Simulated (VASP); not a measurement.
Crystal: Cu3Sn.

```xyz
4
Lattice="4.3601 0.0000 0.0000 2.1800 3.7759 0.0000 2.1800 1.2586 3.5600" Properties=species:S:1:pos:R:3 pbc="T T T"
Sn    4.3291    4.9533    3.4885
Cu    2.1677    1.4720    0.9151
Cu    6.5457    3.9283    2.6228
Cu    4.4642    2.3942    1.8101
```

The cell comes from a database or a generator and needn't be the stable form of this composition.

The cell isn't the ideal one: atoms moved at random, drawn with an rms of 0.15 Å.

| Property | Result |
| --- | --- |
| Program | VASP 6.6.1 |
| Task | relaxation of the atoms |
| Functional | BLYP |
| Potentials or basis | VASP PAW PBE potentials, release 64 (Sn_d_GW, Cu_GW) |
| Cutoff | 550 eV |
| k mesh | 6 × 6 × 6 |
| Occupations | methfessel-paxton, width 0.2 eV |
| Spin | no spin polarisation |

At the start: pressure 11.1 GPa; volume 14.65 Å³/atom.

Question: Where does the relaxation end?

Answer: Over 14 steps the energy falls by 88.0 meV/atom; space group Fm-3m (No. 225, to 0.05 Å).

The path:
```tsv
step	energy change (eV)	largest force (eV/Å)	pressure (GPa)
1	0.0000	1.7144	11.12
2	-0.2399	0.7606	8.36
3	-0.3200	0.4170	7.27
4	-0.3215	0.3337	7.30
5	-0.3339	0.2341	7.08
6	-0.3435	0.1713	6.88
7	-0.3437	0.1971	6.89
8	-0.3496	0.0846	6.83
9	-0.3516	0.0481	6.79
10	-0.3516	0.0480	6.79
11	-0.3519	0.0213	6.77
12	-0.3520	0.0211	6.76
13	-0.3521	0.0102	6.76
14	-0.3521	0.0081	6.76
```

Final structure:
```
Sn Cu
1.0
     4.36006    0.00000    0.00000
     2.18003    3.77592    0.00000
     2.18003    1.25864    3.55997
Sn Cu
1 3
Direct
  0.00000 0.01205 0.99577
  0.25015 0.26215 0.24521
  0.75007 0.76208 0.74561
  0.49959 0.51241 0.49556
```

Caveat: the PAW data sets were made with another functional, which shifts forces and pressure a little.

Cost: the BLYP relaxation behind this (4 atoms in its input) needed 47 min (wall time) on one MPI rank of Intel Xeon Platinum 8375C (Ice Lake). The host was shared with other jobs, which can slow a run.
